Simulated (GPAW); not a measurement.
# WO3 (P6/mmm) in GPAW: reference runs

Aim: a first look at WO3 with PBE, on the cell as given.

Program: GPAW 26.7.0. These are calculated values, not measurements. Logs are shortened: lines on timing, memory, paths and dates and some standing lists are left out, and cuts for length are marked. The log counts tension as positive stress, the text compression.

### 1 The crystal as given

It takes space group P6/mmm (No. 191, hexagonal). The conventional cell has a = 7.298 Å, b = 7.298 Å, c = 3.899 Å, α = 90.00°, β = 90.00°, γ = 120.00°. Around W (site symmetry mmm) lie 6 O at 1.89 to 1.95 Å. O (site symmetry mm2) has 2 W at 1.89 Å as nearest neighbours. O (site symmetry mmm) is surrounded by 2 W at 1.95 Å.

### 2 Single point, PBE

run.py

```python
from ase import Atoms
from ase.dft.bandgap import bandgap
from ase.io import write
from ase.units import Bohr, GPa
from gpaw import GPAW, PW
from gpaw.elf import elf_from_dft_calculation

atoms = Atoms(['W', 'W', 'W', 'O', 'O', 'O', 'O', 'O', 'O', 'O', 'O', 'O'],
              cell=[[7.298, 0.0, 0.0],
                    [-3.649, 6.3202533968, 0.0],
                    [0.0, 0.0, 3.899]],
              scaled_positions=[[0.0, 0.5, 0.0],
                                [0.5, 0.5, 0.0],
                                [0.5, 0.0, 0.0],
                                [0.424, 0.212, 0.0],
                                [0.212, 0.788, 0.0],
                                [0.788, 0.576, 0.0],
                                [0.576, 0.788, 0.0],
                                [0.788, 0.212, 0.0],
                                [0.212, 0.424, 0.0],
                                [0.0, 0.5, 0.5],
                                [0.5, 0.5, 0.5],
                                [0.5, 0.0, 0.5]],
              pbc=True)

calc = GPAW(mode=PW(800),
            xc='PBE',
            kpts={'size': (4, 4, 7), 'gamma': True},
            occupations={'name': 'fermi-dirac', 'width': 0.05},
            nbands=81,
            convergence={'density': 1e-05, 'energy': 1e-05},
            maxiter=150,
            txt='gpaw.txt')
atoms.calc = calc
energy = atoms.get_potential_energy()
forces = atoms.get_forces()
stress = atoms.get_stress()
calc.write('gs.gpw')
write('result.traj', atoms)
print(f'Energy: {energy:.6f} eV')
print('Forces (eV/A):')
print(forces.round(4))
print('Stress (GPa):', (stress / GPa).round(3))
print('Fermi level:', round(calc.get_fermi_level(), 4), 'eV')
print(f'Gap: {bandgap(calc)[0]:.4f} eV, direct: {bandgap(calc, direct=True)[0]:.4f} eV')

# fields on the real-space grid
write('density.cube', atoms, data=calc.get_pseudo_density() * Bohr**3)
write('potential.cube', atoms, data=calc.get_electrostatic_potential())
write('elf.cube', atoms, data=elf_from_dft_calculation(calc).data)
```

Potentials or basis: GPAW PAW data sets (gpaw-data 1.2.1), pw.

On the command line:

```bash
$ OMP_NUM_THREADS=1 python run.py
```

gpaw.txt:

```text
__  _  _
 | _ |_)|_||  |
 |__||  | ||/\| - 26.7.0

Input parameters:
  mode=PW(ecut=800.0),
  convergence={'density': 1e-05, 'energy': 1e-05},
  kpts=MonkhorstPack(size=(4, 4, 7), gamma=True),
  maxiter=150,
  nbands=81,
  occupations=Occupations(name='fermi-dirac', width=0.05),
  xc=XC(name='PBE')

Diagonalizing LCAO Hamiltonian
Converting LCAO to pw mode

         O         O
            O      O
         W         W O O
              O    O     O
                     W

Atoms  # Å, Bohr magnetons
|    | symbol |         x |        y |        z |    initial magnetic moments |
|----|--------|-----------|----------|----------|-----------------------------|
|  0 |      W | -1.824500 | 3.160127 | 0.000000 | ( 0.0000,  0.0000,  0.0000) |
|  1 |      W |  1.824500 | 3.160127 | 0.000000 | ( 0.0000,  0.0000,  0.0000) |
|  2 |      W |  3.649000 | 0.000000 | 0.000000 | ( 0.0000,  0.0000,  0.0000) |
|  3 |      O |  2.320764 | 1.339894 | 0.000000 | ( 0.0000,  0.0000,  0.0000) |
|  4 |      O | -1.328236 | 4.980360 | 0.000000 | ( 0.0000,  0.0000,  0.0000) |
|  5 |      O |  3.649000 | 3.640466 | 0.000000 | ( 0.0000,  0.0000,  0.0000) |
|  6 |      O |  1.328236 | 4.980360 | 0.000000 | ( 0.0000,  0.0000,  0.0000) |
|  7 |      O |  4.977236 | 1.339894 | 0.000000 | ( 0.0000,  0.0000,  0.0000) |
|  8 |      O | -0.000000 | 2.679787 | 0.000000 | ( 0.0000,  0.0000,  0.0000) |
|  9 |      O | -1.824500 | 3.160127 | 1.949500 | ( 0.0000,  0.0000,  0.0000) |
| 10 |      O |  1.824500 | 3.160127 | 1.949500 | ( 0.0000,  0.0000,  0.0000) |
| 11 |      O |  3.649000 | 0.000000 | 1.949500 | ( 0.0000,  0.0000,  0.0000) |

Unit cell  # Å
| periodic |         x |        y |        z |  lengths |     angles |
|----------|-----------|----------|----------|----------|------------|
|      yes |  7.298000 | 0.000000 | 0.000000 | 7.298000 |  90.000000 |
|      yes | -3.649000 | 6.320253 | 0.000000 | 7.298000 |  90.000000 |
|      yes |  0.000000 | 0.000000 | 3.899000 | 3.899000 | 120.000000 |

Number of symmetries: 24
Symmetry operations  # r_c * U_cc + t_c -> r_c
|    | kind |            matrix            |
|----|------|------------------------------|
|  0 |  σ   |  1, 1, 0,  0,-1, 0,  0, 0, 1 |
|  1 |  C2  |  1, 1, 0,  0,-1, 0,  0, 0,-1 |
|  2 |  C6  |  1, 1, 0, -1, 0, 0,  0, 0, 1 |
|  3 |  S6  |  1, 1, 0, -1, 0, 0,  0, 0,-1 |
|  4 |  E   |  1, 0, 0,  0, 1, 0,  0, 0, 1 |
|  5 |  σ   |  1, 0, 0,  0, 1, 0,  0, 0,-1 |
|  6 |  σ   |  1, 0, 0, -1,-1, 0,  0, 0, 1 |
|  7 |  C2  |  1, 0, 0, -1,-1, 0,  0, 0,-1 |
|  8 |  σ   |  0, 1, 0,  1, 0, 0,  0, 0, 1 |
|  9 |  C2  |  0, 1, 0,  1, 0, 0,  0, 0,-1 |
| 10 |  C3  |  0, 1, 0, -1,-1, 0,  0, 0, 1 |
| 11 |  S3  |  0, 1, 0, -1,-1, 0,  0, 0,-1 |
| 12 |  C6  |  0,-1, 0,  1, 1, 0,  0, 0, 1 |
| 13 |  S6  |  0,-1, 0,  1, 1, 0,  0, 0,-1 |
| 14 |  σ   |  0,-1, 0, -1, 0, 0,  0, 0, 1 |
| 15 |  C2  |  0,-1, 0, -1, 0, 0,  0, 0,-1 |
| 16 |  σ   | -1, 0, 0,  1, 1, 0,  0, 0, 1 |
| 17 |  C2  | -1, 0, 0,  1, 1, 0,  0, 0,-1 |
| 18 |  C2  | -1, 0, 0,  0,-1, 0,  0, 0, 1 |
| 19 |  i   | -1, 0, 0,  0,-1, 0,  0, 0,-1 |
| 20 |  C3  | -1,-1, 0,  1, 0, 0,  0, 0, 1 |
| 21 |  S3  | -1,-1, 0,  1, 0, 0,  0, 0,-1 |
| 22 |  σ   | -1,-1, 0,  0, 1, 0,  0, 0, 1 |
| 23 |  C2  | -1,-1, 0,  0, 1, 0,  0, 0,-1 |

BZ-sampling:
  Number of BZ points: 112
  Number of IBZ points: 16

  Monkhorst-Pack size: [4, 4, 7]
  Monkhorst-Pack shift: [0.125, 0.125, 0.0]

K-points  # in reciprocal-cell coordinates
|     |                                coordinates |     weight |
|-----|--------------------------------------------|------------|
|   0 | (  0.00000000,   0.00000000,   0.00000000) | 0.00892857 |
|   1 | (  0.00000000,   0.00000000,   0.14285714) | 0.01785714 |
|   2 | (  0.00000000,   0.00000000,   0.28571429) | 0.01785714 |
|   3 | (  0.00000000,   0.00000000,   0.42857143) | 0.01785714 |
|   4 | (  0.25000000,   0.00000000,   0.00000000) | 0.05357143 |
|   5 | (  0.25000000,   0.00000000,   0.14285714) | 0.10714286 |
|   6 | (  0.25000000,   0.00000000,   0.28571429) | 0.10714286 |
|   7 | (  0.25000000,   0.00000000,   0.42857143) | 0.10714286 |
|   8 | (  0.50000000,   0.25000000,   0.00000000) | 0.05357143 |
|   9 | (  0.50000000,   0.25000000,   0.14285714) | 0.10714286 |
| ... |                                            |            |
|  15 | (  0.50000000,   0.50000000,   0.42857143) | 0.05357143 |

Plane wave coefficients: 9282
Cutoff: 800.0 eV

Spin-components: 1 (collinear spins)
Bands:           81
Projectors:      63
Spin-degeneracy: 2
Datatype:        complex128

Parallelization:
  kpt:    1
  domain: 1
  band:   1

Density:
  Valence electrons: 96.0
  Components: 1
  Grid points: [48 48 27]
  Charge: 0.0  # |e|

Potential:
  Grid points: [48 48 27]

species:
  W:
    name:    Tungsten
    Z:       74.0
    valence: 14
    core:    60
    charge:  0.0  # [|e|]
    compensation charges:
      type: gauss
      rc: 0.40  # [Å]
      lmax: 2
    cutoffs:
      filter: 2.36  # [Å]
      core: 3.02  # [Å]
    projectors
    | kind |    occ | energy [eV] | rcut [Å] |
    |------|--------|-------------|----------|
    |   5s |  2.000 |     -78.830 |    1.344 |
    |   6s |  2.000 |      -5.697 |    1.344 |
    |   5p |  6.000 |     -43.233 |    1.355 |
    |   6p |  0.000 |      -1.367 |    1.355 |
    |   5d |  4.000 |      -4.494 |    1.228 |
    |    d |        |      22.717 |    1.228 |

    Using partial waves for W as LCAO basis

  O:
    name:    Oxygen
    Z:       8.0
    valence: 6
    core:    2
    charge:  0.0  # [|e|]
    compensation charges:
      type: gauss
      rc: 0.21  # [Å]
      lmax: 2
    cutoffs:
      filter: 1.17  # [Å]
      core: 0.83  # [Å]
    projectors
    | kind |    occ | energy [eV] | rcut [Å] |
    |------|--------|-------------|----------|
    |   2s |  2.000 |     -23.961 |    0.688 |
    |   2p |  4.000 |      -9.029 |    0.598 |
    |    s |        |       3.251 |    0.688 |
    |    p |        |      18.182 |    0.598 |
    |    d |        |       0.000 |    0.619 |

    Using partial waves for O as LCAO basis

Reference energy: -1334682.685675  # eV

eigensolver:
  PPCG
  Converge bands: occupied
  niter=2

density mixing:
  MSR1-Mixer
  Pratt-step length: 0.05
  Maximum mixing coefficient: 0.75
  Old densities: 10
  SVD Regularization: 0.005
  Good broyden scale: 1.0
  Trust region scale: 1.0
  Backstep threshold: 4.0
  History deletion threshold: 6.0
  Fourier metric: weight=20.0, sigma=0.015

occupation numbers:
  Fermi-Dirac:
    width: 0.0500  # eV

poisson solver:
  ecut: 6400.0  # eV

xc functional:
  name: PBE with 2 nearest neighbor stencil

convergence criteria:
- Maximum integral of absolute [dens]ity change: 1e-05 electrons / valence electron
- Maximum [total energy] change in last 3 cyles: 1e-05 eV / valence electron
- Maximum integral of absolute [eigenst]ate change: 4e-08 eV^2 / valence electron
maximum number of iterations: 150

SCF iterations
|iter     | |      energy | eigst |  dens |
|---------|-|-------------|-------|-------|
|iter:   1| | -126.615229 | +0.24 |       |
|iter:   2| | -120.417294 | -1.32 | -0.75 |
|iter:   3| | -107.212184 | -0.56 | -0.82 |
|iter:   4| | -106.956863 | -2.10 | -1.48 |
|iter:   5| | -106.968146 | -2.58 | -1.69 |
|iter:   6| | -106.934436 | -3.07 | -2.12 |
|iter:   7| | -106.928075 | -4.01 | -2.52 |
|iter:   8| | -106.928190 | -5.37 | -3.17 |
|iter:   9| | -106.928202c| -6.50 | -3.74 |
|iter:  10| | -106.928202c| -7.67c| -4.38 |
|iter:  11| | -106.928202c| -7.81c| -5.09c|

Converged in 11 steps
Energy contributions relative to reference atoms: (reference = -1334682.685675)

Energy contributions:
  Kinetic:          80.932692
  Coulomb:        -104.858857
  Zero:              2.731767
  External:          0.000000
  Xc:              -85.733710
  Entropy:          -0.000192
  Spinorbit:         0.000000
  ----------------------------
  Free energy:    -106.928298
  Extrapolated:   -106.928202

dipole moment: (-24.001646, -41.572071, -109.706951)  # |e|*Ang

Fermi level: 2.584
Eigenvalues  # (at kpt = [0.000, 0.000, 0.000])
| band index |      eig [eV] | occ [0-2] |
|------------|---------------|-----------|
|          0 |       -72.447 |     2.000 |
|        ... |               |           |
|         40 |         0.942 |     2.000 |
|         41 |         0.942 |     2.000 |
|         42 |         1.022 |     2.000 |
|         43 |         1.022 |     2.000 |
|         44 |         1.188 |     2.000 |
|         45 |         1.338 |     2.000 |
[... 8 lines left out ...]
|         54 |         6.445 |     0.000 |
|         55 |         6.445 |     0.000 |
|        ... |               |           |
|         80 |        19.083 |     0.000 |

Gap: 0.643 eV
Transition (v -> c):
  (s=0, k=3, n=47, [0.00, 0.00, 0.43]) -> (s=0, k=0, n=48, [0.00, 0.00, 0.00])
Direct/indirect transitions are different
Direct gap: 1.479 eV
Transition at: (s=0, k=0, n=47, [0.00, 0.00, 0.00])

Forces  # eV/Ang
|        x |        y |       z |
|----------|----------|---------|
|  0.00000 |  0.00000 | 0.00000 |  # W    0
|  0.00000 | -0.00000 | 0.00000 |  # W    1
|  0.00000 | -0.00000 | 0.00000 |  # W    2
| -0.07810 | -0.04509 | 0.00000 |  # O    3
| -0.07810 |  0.04509 | 0.00000 |  # O    4
|  0.00000 |  0.09018 | 0.00000 |  # O    5
|  0.07810 |  0.04509 | 0.00000 |  # O    6
|  0.07810 | -0.04509 | 0.00000 |  # O    7
| -0.00000 | -0.09018 | 0.00000 |  # O    8
| -0.00000 |  0.00000 | 0.00000 |  # O    9
|  0.00000 | -0.00000 | 0.00000 |  # O   10
|  0.00000 | -0.00000 | 0.00000 |  # O   11

Stress tensor  # eV/Ang^3
|         x |         y |        z |
|-----------|-----------|----------|
| -0.059268 | -0.000000 | 0.000000 |
| -0.000000 | -0.059268 | 0.000000 |
|  0.000000 |  0.000000 | 0.054100 |

# Writing to gs.gpw (mode='')
```

It took 8.8 min on 1 thread of AMD EPYC, shared host; peak memory 0.51 GiB.

What came out:

* Free energy: -106.9283 eV
* Pressure: 3.4 GPa
* Largest force: 0.090 eV/Å
* Band gap on the k mesh: 0.64 eV, indirect (least direct gap 1.48 eV)

Forces in eV/Å, atoms in the order of the input:
```
W    0.000  0.000  0.000
W    0.000  0.000  0.000
W    0.000  0.000  0.000
O   -0.078 -0.045  0.000
O   -0.078  0.045  0.000
O    0.000  0.090  0.000
O    0.078  0.045  0.000
O    0.078 -0.045  0.000
O    0.000 -0.090  0.000
O    0.000  0.000  0.000
O    0.000  0.000  0.000
O    0.000  0.000  0.000
```

Caveat: spin-orbit coupling is left out, which moves the levels of the heavy elements; an odd mesh through Γ misses points on the zone boundary, where band edges often lie.
